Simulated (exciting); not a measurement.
Here is an exciting sodium calculation.

Contents of input.xml:

```xml
<input>
  <title>AlP</title>
  <structure speciespath="./" tshift="false">
    <crystal scale="1">
      <basevect>0.000000000000 5.150448552668 5.150448552668</basevect>
      <basevect>5.150448552668 0.000000000000 5.150448552668</basevect>
      <basevect>5.150448552668 5.150448552668 0.000000000000</basevect>
    </crystal>
    <species speciesfile="P.xml" rmt="2">
      <atom coord="0.750000000000 0.750000000000 0.750000000000"/>
    </species>
    <species speciesfile="Al.xml" rmt="2">
      <atom coord="0.000000000000 0.000000000000 0.000000000000"/>
    </species>
  </structure>
  <groundstate do="fromscratch" ngridk="8 8 8" rgkmax="7.5" gmaxvr="14" lmaxapw="10" lmaxmat="10" lmaxvr="8" xctype="GGA_PBE" stype="Gaussian" swidth="0.00073499" nempty="10" ValenceRelativity="iora*" epsengy="1e-05" epspot="1e-05" maxscl="60" tforce="true" outputlevel="normal"/>
  <properties>
    <chargedensityplot>
      <plot3d>
        <box grid="20 20 20">
          <origin coord="0 0 0"/>
          <point coord="1 0 0"/>
          <point coord="0 1 0"/>
          <point coord="0 0 1"/>
        </box>
      </plot3d>
    </chargedensityplot>
    <elfplot>
      <plot3d>
        <box grid="20 20 20">
          <origin coord="0 0 0"/>
          <point coord="1 0 0"/>
          <point coord="0 1 0"/>
          <point coord="0 0 1"/>
        </box>
      </plot3d>
    </elfplot>
    <exccplot>
      <plot3d>
        <box grid="20 20 20">
          <origin coord="0 0 0"/>
          <point coord="1 0 0"/>
          <point coord="0 1 0"/>
          <point coord="0 0 1"/>
        </box>
      </plot3d>
    </exccplot>
  </properties>
</input>
```

Potentials or basis: all-electron LAPW+lo, shipped species files, valence relativity iora*.

Command:

```bash
$ OMP_NUM_THREADS=1 exciting_smp
```

(1) What does it give for the band gap on the k mesh?

Results:

(1) 1.58 eV, indirect (least direct gap 3.34 eV).

**What was measured.**

From a printed reference work, data compilation, for a bulk crystal of AlP at 4.2 K: band gap 2.505 eV (indirect).

Measured gap of AlP: 2.505 eV (indirect; 4.2 K; a printed reference work, data compilation). This calculation gives 1.58 eV (-0.93 eV). The value is that of PBE on a finite k mesh, which can miss the band edges, without temperature or zero-point motion. Semilocal functionals fall short of measured gaps as a rule.

Timing: the PBE single point behind this (2 atoms in its input) took 61 s on one thread of Intel Xeon Platinum 8488C (Sapphire Rapids). The host was shared with other jobs.
